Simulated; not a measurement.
# HfC: LDA, GGA and meta-GGA on one cell

Aim: hold the geometry of HfC and change the functional (LDA, PBEsol, r²SCAN), with LAPW and PAW, to see how pressure and electronic structure move. Some runs scale the volume too.

Program: an electronic-structure code. Level of theory: DFT, scalar-relativistic, functionals as named in each step. These are calculated values, not measurements.

## (1) The system as given

The structure is cubic, space group Fm-3m (No. 225). The conventional cell has a = 4.650 Å, b = 4.650 Å, c = 4.650 Å, α = 90.00°, β = 90.00°, γ = 90.00°. Hf (site symmetry m-3m) has 6 C at 2.33 Å in its first shell of neighbours. C (site symmetry m-3m) has 6 Hf at 2.33 Å in its first shell of neighbours.

As a file:

```cif
data_structure
_symmetry_space_group_name_H-M 'Fm-3m'
_symmetry_Int_Tables_number 225
_cell_length_a 4.6500
_cell_length_b 4.6500
_cell_length_c 4.6500
_cell_angle_alpha 90.000
_cell_angle_beta 90.000
_cell_angle_gamma 90.000
_cell_volume 100.54
loop_
_atom_site_label
_atom_site_type_symbol
_atom_site_symmetry_multiplicity
_atom_site_Wyckoff_symbol
_atom_site_fract_x
_atom_site_fract_y
_atom_site_fract_z
_atom_site_occupancy
Hf1 Hf 4 b 0.50000 0.00000 0.00000 1
C1 C 4 a 0.00000 0.00000 0.00000 1
```

The file gives the conventional cell by its symmetry; the runs use the cell typed in the input.

Atoms are numbered in the order of the input: Hf1, C2.

## (2) LDA, LAPW

input.yaml

```yaml
crystal:
  lattice:
    - [0.0, 2.325, 2.325]
    - [2.325, 0.0, 2.325]
    - [2.325, 2.325, 0.0]
  atoms:
    - { symbol: Hf, position: [0.5, 0.5, 0.5] }
    - { symbol: C, position: [0.0, 0.0, 0.0] }
kpoints:
  mp_grid: { grid: [15, 15, 15] }
  band_path:
    path:
      - [0.0, 0.0, 0.0]
      - [0.5, 0.0, 0.5]
      - [0.625, 0.25, 0.625]
      - [0.375, 0.375, 0.75]
      - [0.0, 0.0, 0.0]
      - [0.5, 0.5, 0.5]
      - [0.5, 0.25, 0.75]
      - [0.5, 0.0, 0.5]
    npoints: 5
scf:
  occupations: { method: fermi_dirac, width: 0.05 }
hamiltonian:
  xc: lda
  pseudopotentials: { kind: all_electron, lapw: { basis_error: 0.001 } }
output:
  forces: true
  stress: true
  eigenvalues: true
```

On the command line:

```bash
$ dft run input.yaml --threads 1 --pin off --max-ram 2048MiB --backend cpu --events-out ev --progress --plain --runs-dir out
```

The log of the run (excerpt; [...] marks lines left out):

```text
LAPW: plane waves up to 8.915 Å⁻¹, error target 1.0e-3 eV per atom; small_component_spin mean_spin; C in spheres of 0.957 Å, 6 of its electrons in bands, Dirac shells []; Hf in spheres of 1.368 Å, 42 of its electrons in bands, Dirac shells []
[...]
Pseudopotentials: kind: all_electron
Pseudopotential: Hf, LAPW, valence charge 42, Koelling and Harmon's equation, gaussian nucleus
Pseudopotential: C, LAPW, valence charge 6, Koelling and Harmon's equation, gaussian nucleus
Functional definition: SPW92
[...]
Crystal: 2 atoms, lattice volume = 25.136 Å³
Basis set: ecut = 302.80078929046977 eV, 307 PW (Γ), exchange–correlation at level 2
Bands: 29, of which v1, the nominal top of the filled ones, is band 24 counted from 1 (23 counted from 0)
Symmetry: 48 space group operations
Space group: Fm-3m (ITA 225), of the structure as read, at distance tolerance 2.9e-5 Å
k-points: 120 of 3375
[...]
SCF iter   1: F=—  HF=-411038.876851 eV  |F-HF|=—  |Δ(HF+E_count)|=         —  Δρ=1.29e-1  dr2=5.94e0  ethr=1.24e-2  ⟨swp⟩=2.0  Hψ=20780  notcnv=0
[...]
the basis was enlarged: its passes take 219.9 KiB over the memory plan, 1 of 1 planned eigensolver slots
[...]
SCF iter  10: F=-411036.851949 eV  HF=-411036.851949 eV  |F-HF|=6.63e-8  |Δ(HF+E_count)|=   1.24e-7  Δρ=1.51e-5  dr2=6.76e-8  ethr=1.43e-9  ⟨swp⟩=2.2  Hψ=10565  notcnv=0
[...]
NSCF: frozen V_eff on 36 k-points
SCF converged after 10 iterations
Free energy (F): -411036.851949 eV
[...]
E sigma→0 (E₀):  -411036.850369 eV
Entropy (-TS):   -0.003160 eV (-1.580 meV/atom)
Fermi energy:    20.116431 eV
[...]
--- Forces (eV/Å), atoms counted from 1 ---
  atom   1  Hf    -0.00000000    -0.00000000     0.00000000
  atom   2  C     -0.00000000     0.00000000     0.00000000
[...]
--- Stress (GPa, compression-positive) ---
      -11.824347       0.000000      -0.000000
        0.000000     -11.824347      -0.000000
       -0.000000      -0.000000     -11.824347
  P = ⅓ Tr σ = -11.8243 GPa (-118.243 kbar)
--- Band table (eV; the first three rows and the last of 120) ---
[...]
```

It took 9.5 s on 1 thread of AMD EPYC 9R45 (Zen 5), shared host; peak memory 0.52 GiB.

In short: pressure -11.82 GPa; no gap.

## (3) LDA, PAW

input.yaml, as its differences from that of step 2:

```diff
@@ -25,3 +25,3 @@
   xc: lda
-  pseudopotentials: { kind: all_electron, lapw: { basis_error: 0.001 } }
+  pseudopotentials: { kind: paw }
 output:
@@ -30 +30,6 @@
   eigenvalues: true
+  efg: { contact_densities: true }
+  write_density: true
+  write_potential: true
+  elf: true
+  volumetric_format: npy
```

On the command line:

```bash
$ dft run input.yaml --threads 1 --pin off --max-ram 2048MiB --backend cpu --events-out ev --progress --plain --runs-dir out
```

The log of the run (excerpt; [...] marks lines left out):

```text
Hf: output.efg is read without spin–orbit coupling, which moves field gradients at and beside such atoms by some per cent and up to a factor of two; PAW files take it under magnetization.noncollinear and magnetization.spin_orbit
[...]
Pseudopotentials: kind: paw
Pseudopotential: Hf, paw, valence charge 26, recommended cutoff 420 eV (normal)
Pseudopotential: C, paw, valence charge 4, recommended cutoff 420 eV (normal)
[... 1 set-up line as earlier in the session ...]
[...]
Crystal: 2 atoms, lattice volume = 25.136 Å³
Basis set: ecut = 420 eV, 531 PW (Γ)
Bands: 19, of which v1, the nominal top of the filled ones, is band 15 counted from 1 (14 counted from 0)
[... 2 set-up lines as earlier in the session ...]
k-points: 120 of 3375
[...]
  atom   1  Hf     0.00000000    -0.00000000    -0.00000000
  atom   2  C     -0.00000000     0.00000000     0.00000000
[...]
--- Stress (GPa, compression-positive) ---
      -11.906516       0.000000       0.000000
       -0.000000     -11.906516       0.000000
       -0.000000       0.000000     -11.906516
  P = ⅓ Tr σ = -11.9065 GPa (-119.065 kbar)
--- PAW observables at the nuclei: V_zz in 10²¹ V/m², potentials from the cell's mean, atoms counted from 1 ---
  atom   1  Hf V_zz =    -0.000000   η = 0.0000   by run symmetry: forbidden
            electrostatic potential = -14184.824014 V   contact ρ = 7500164.700100 e/Å³
  atom   2  C  V_zz =    +0.000000   η = 0.0000   by run symmetry: forbidden
            electrostatic potential = -427.383369 V   contact ρ = 852.696597 e/Å³
--- Band table (eV; the first three rows and the last of 120) ---
  k-point 0: bands = ["-41.3195", "-9.7777", "-9.7777", "-9.7777", "7.5916", "8.6603", "8.6705", "8.6705", "8.6705", "8.7507", "8.7507", "8.7507", "20.8457", "20.8457", "20.8457", "21.0549", "21.0549", "21.0549", "23.0735"]
[...]
```

Run time: 2.7 s. Hardware: 1 thread of AMD EPYC 9R45 (Zen 5), shared host; peak memory 0.47 GiB.

In short: pressure -11.91 GPa; no gap.

## (4) PBEsol, LAPW

input.yaml, as its differences from that of step 3:

```diff
@@ -24,4 +24,4 @@
 hamiltonian:
-  xc: lda
-  pseudopotentials: { kind: paw }
+  xc: pbesol
+  pseudopotentials: { kind: all_electron, lapw: { basis_error: 0.001 } }
 output:
@@ -30,6 +30 @@
   eigenvalues: true
-  efg: { contact_densities: true }
-  write_density: true
-  write_potential: true
-  elf: true
-  volumetric_format: npy
```

On the command line:

```bash
$ dft run input.yaml --threads 1 --pin off --max-ram 2048MiB --backend cpu --events-out ev --progress --plain --runs-dir out
```

The log of the run (excerpt; [...] marks lines left out):

```text
LAPW: plane waves up to 8.910 Å⁻¹, error target 1.0e-3 eV per atom; small_component_spin mean_spin; C in spheres of 0.956 Å, 6 of its electrons in bands, Dirac shells []; Hf in spheres of 1.369 Å, 42 of its electrons in bands, Dirac shells []
[...]
[... 3 set-up lines as earlier in the session ...]
Functional definition: PBEsol
[...]
Crystal: 2 atoms, lattice volume = 25.136 Å³
Basis set: ecut = 302.4548903853716 eV, 307 PW (Γ), exchange–correlation at level 2
Bands: 29, of which v1, the nominal top of the filled ones, is band 24 counted from 1 (23 counted from 0)
[... 2 set-up lines as earlier in the session ...]
k-points: 120 of 3375
[...]
the basis was enlarged: its passes take 266.9 KiB over the memory plan, 1 of 1 planned eigensolver slots
[...]
SCF iter  10: F=-411161.524834 eV  HF=-411161.524834 eV  |F-HF|=3.55e-8  |Δ(HF+E_count)|=   1.26e-7  Δρ=1.20e-5  dr2=4.01e-8  ethr=1.24e-9  ⟨swp⟩=2.4  Hψ=10568  notcnv=0
[...]
NSCF: frozen V_eff on 36 k-points
SCF converged after 10 iterations
Free energy (F): -411161.524834 eV
[...]
E sigma→0 (E₀):  -411161.523226 eV
Entropy (-TS):   -0.003215 eV (-1.608 meV/atom)
Fermi energy:    20.309584 eV
[...]
--- Forces (eV/Å), atoms counted from 1 ---
  atom   1  Hf    -0.00000000    -0.00000000    -0.00000000
  atom   2  C     -0.00000000     0.00000000    -0.00000000
[...]
--- Stress (GPa, compression-positive) ---
       -6.509324      -0.000000       0.000000
       -0.000000      -6.509324       0.000000
        0.000000       0.000000      -6.509324
  P = ⅓ Tr σ = -6.5093 GPa (-65.093 kbar)
--- Band table (eV; the first three rows and the last of 120) ---
[...]
```

It took 9.9 s on 1 thread of AMD EPYC 9R45 (Zen 5), shared host; peak memory 0.53 GiB.

In short: pressure -6.51 GPa; no gap.

## (5) PBEsol, PAW

input.yaml, as its differences from that of step 4:

```diff
@@ -25,3 +25,3 @@
   xc: pbesol
-  pseudopotentials: { kind: all_electron, lapw: { basis_error: 0.001 } }
+  pseudopotentials: { kind: paw }
 output:
@@ -30 +30,6 @@
   eigenvalues: true
+  efg: { contact_densities: true }
+  write_density: true
+  write_potential: true
+  elf: true
+  volumetric_format: npy
```

On the command line:

```bash
$ dft run input.yaml --threads 1 --pin off --max-ram 2048MiB --backend cpu --events-out ev --progress --plain --runs-dir out
```

The log of the run (excerpt; [...] marks lines left out):

```text
Hf: output.efg is read without spin–orbit coupling, which moves field gradients at and beside such atoms by some per cent and up to a factor of two; PAW files take it under magnetization.noncollinear and magnetization.spin_orbit
[...]
[... 4 set-up lines as earlier in the session ...]
[...]
Crystal: 2 atoms, lattice volume = 25.136 Å³
Basis set: ecut = 420 eV, 531 PW (Γ), exchange–correlation on 48×48×48 points (8 copies of the dense FFT grid, shifted against one another)
Bands: 19, of which v1, the nominal top of the filled ones, is band 15 counted from 1 (14 counted from 0)
[... 2 set-up lines as earlier in the session ...]
k-points: 120 of 3375
[...]
  atom   1  Hf     0.00000000     0.00000000     0.00000000
  atom   2  C     -0.00000000     0.00000000     0.00000000
[...]
--- Stress (GPa, compression-positive) ---
       -6.556173       0.000000       0.000000
        0.000000      -6.556173       0.000000
        0.000000       0.000000      -6.556173
  P = ⅓ Tr σ = -6.5562 GPa (-65.562 kbar)
--- PAW observables at the nuclei: V_zz in 10²¹ V/m², potentials from the cell's mean, atoms counted from 1 ---
  atom   1  Hf V_zz =    +0.000000   η = 0.0000   by run symmetry: forbidden
            electrostatic potential = -14184.622992 V   contact ρ = 7519033.119456 e/Å³
  atom   2  C  V_zz =    -0.000000   η = 0.0000   by run symmetry: forbidden
            electrostatic potential = -427.138958 V   contact ρ = 862.019979 e/Å³
--- Band table (eV; the first three rows and the last of 120) ---
  k-point 0: bands = ["-41.0931", "-9.5519", "-9.5519", "-9.5519", "7.6688", "8.9332", "8.9421", "8.9421", "8.9421", "9.0238", "9.0238", "9.0238", "21.0455", "21.0455", "21.0455", "21.2907", "21.2907", "21.2907", "23.3080"]
[...]
```

Run time: 2.9 s. Hardware: 1 thread of AMD EPYC 9R45 (Zen 5), shared host; peak memory 0.47 GiB.

Read from it: pressure -6.56 GPa; no gap.

(Continued in part 2 of 2.)
